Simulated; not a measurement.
input.yaml

```yaml
crystal:
  lattice:
    - [2.8557741595, 0.0, 0.0]
    - [-1.4278870797, 2.4731729696, 0.0]
    - [0.0, 0.0, 9.86285972]
  atoms:
    - { symbol: Re, position: [0.33333333, 0.66666667, 0.60834981] }
    - { symbol: Re, position: [0.66666667, 0.33333333, 0.10834981] }
    - { symbol: Re, position: [0.66666667, 0.33333333, 0.39165019] }
    - { symbol: Re, position: [0.33333333, 0.66666667, 0.89165019] }
    - { symbol: C, position: [0.33333333, 0.66666667, 0.25] }
    - { symbol: C, position: [0.66666667, 0.33333333, 0.75] }
basis:
  ecutwfc: 420
kpoints:
  mp_grid: { grid: [6, 6, 2] }
hamiltonian:
  xc: pbe
scf:
  occupations: { method: gaussian, width: 0.1 }
output:
  forces: true
  stress: true
  eigenvalues: true
```

Run as
```bash
dft run input.yaml --threads 2 --pin off --max-ram 5120MiB --backend cpu --events-out ev --progress --plain --runs-dir out
```

Theory: DFT PBE, scalar-relativistic, plane waves, PAW.

From the run's log, abridged (final results; tables in files aren't shown):

```
SCF 1 converged in 6 iterations: F = -43974.534290 eV  dr2 = 5.73e-9
SCF converged after 6 iterations
Free energy (F): -43974.534290 eV
Harris-Foulkes:  -43974.534290 eV  (|F-HF|=1.89e-10)
Internal energy: -43974.529426 eV  (E = F + TS)
E sigma→0 (E₀):  -43974.531858 eV
Entropy (-TS):   -0.004864 eV (-0.811 meV/atom)
Fermi energy:    22.971936 eV
--- Per-component energies (eV) ---
  E_band       = -277.052427
  E_kinetic    = 2345.176963
  E_local      = -3284.254246  (includes V_loc(G=0)·N_el)
  E_nonlocal   = 242.747739
  E_hartree    = 1171.140939
  E_xc         = -1714.676335
  E_vxc        = -1339.023736  (∫ρ·V_xc dr)
  E_paw        = -34832.212742  (= ΣΔE_a)
  E_vpaw       = -583.979962  (= ΣTr[D̂ρ^β])
  E_aug_tail   = -0.000280  (compensation charges beyond the density's cutoff)
  E_ewald      = -7902.451464
  E_smearing   = -0.004864  (= −TS)
--- Forces (eV/Å), atoms counted from 1 ---
  atom   1  Re     0.00000000     0.00000000    -0.01968297
  atom   2  Re     0.00000000     0.00000000    -0.01968297
  atom   3  Re     0.00000000     0.00000000     0.01968297
  atom   4  Re     0.00000000     0.00000000     0.01968297
  atom   5  C      0.00000000     0.00000000     0.00000000
  atom   6  C      0.00000000     0.00000000     0.00000000
--- Stress (GPa, compression-positive) ---
        1.388942       0.000000       0.000000
        0.000000       1.388942       0.000000
        0.000000       0.000000       3.643654
  P = ⅓ Tr σ = 2.1405 GPa (21.405 kbar)
--- Band table (eV; the first three rows and the last of 14) ---
  k-point 0: bands = ["-57.4781", "-57.4609", "-57.4045", "-57.3871", "-19.9094", "-19.5959", "-19.2626", "-19.0864", "-19.0864", "-19.0573", "-19.0573", "-18.9688", "-18.9688", "-18.9391", "-18.9391", "-18.9243", "8.4778", "9.1603", "13.3138", "14.5880", "16.9910", "17.5196", "18.7063", "18.7063", "19.3873", "19.3873", "20.0953", "20.6259", "20.6259", "20.9490", "20.9490", "21.0544", "21.0544", "21.1058", "23.2635", "23.3019", "23.3019", "23.4762", "23.4762", "24.4088", "25.4994"]
  k-point 1: bands = ["-57.4705", "-57.4705", "-57.3948", "-57.3948", "-19.7906", "-19.7906", "-19.0736", "-19.0736", "-19.0736", "-19.0736", "-19.0556", "-19.0556", "-18.9521", "-18.9521", "-18.9521", "-18.9521", "8.7863", "8.7863", "13.9550", "13.9550", "17.2719", "17.2719", "18.9695", "18.9695", "18.9695", "18.9695", "20.5311", "20.5311", "20.8308", "20.8308", "20.8308", "20.8308", "21.8391", "21.8391", "21.8391", "21.8391", "23.8905", "23.8905", "24.8209", "24.8209", "24.8209"]
  k-point 2: bands = ["-57.4616", "-57.4446", "-57.3967", "-57.3795", "-19.8539", "-19.5566", "-19.3825", "-19.2609", "-19.1576", "-19.1381", "-19.1253", "-19.1080", "-19.0906", "-18.9991", "-18.9681", "-18.9028", "9.0794", "9.5484", "14.2886", "15.3575", "16.6363", "17.4944", "18.2458", "18.9488", "19.0069", "19.0759", "19.3399", "19.7257", "20.4040", "20.4830", "20.7656", "21.0915", "21.2749", "21.3991", "21.7344", "23.2687", "23.3441", "23.9547", "24.6637", "25.5973", "25.5995"]
  k-point 13: bands = ["-57.3865", "-57.3865", "-57.3698", "-57.3698", "-19.6744", "-19.6744", "-19.6152", "-19.6152", "-19.5903", "-19.5903", "-19.3512", "-19.3512", "-19.2539", "-19.2539", "-19.0573", "-19.0573", "11.3135", "11.3135", "15.5763", "15.5763", "16.4648", "16.4648", "17.1959", "17.1959", "18.6406", "18.6406", "19.0026", "19.0026", "20.5153", "20.5153", "21.3401", "21.3401", "22.5788", "22.5788", "24.6248", "24.6248", "25.5387", "25.5387", "26.2294", "26.2294", "27.5375"]
```

The calculation finished and met its thresholds.

It took 1.5 s on 2 threads of INTEL(R) XEON(R) PLATINUM 8581C CPU @ 2.30GHz (Emerald Rapids) (shared host), peak memory 0.42 GiB.

The k mesh is coarse. Spin–orbit coupling is left out, which can shift energies with elements as heavy as these.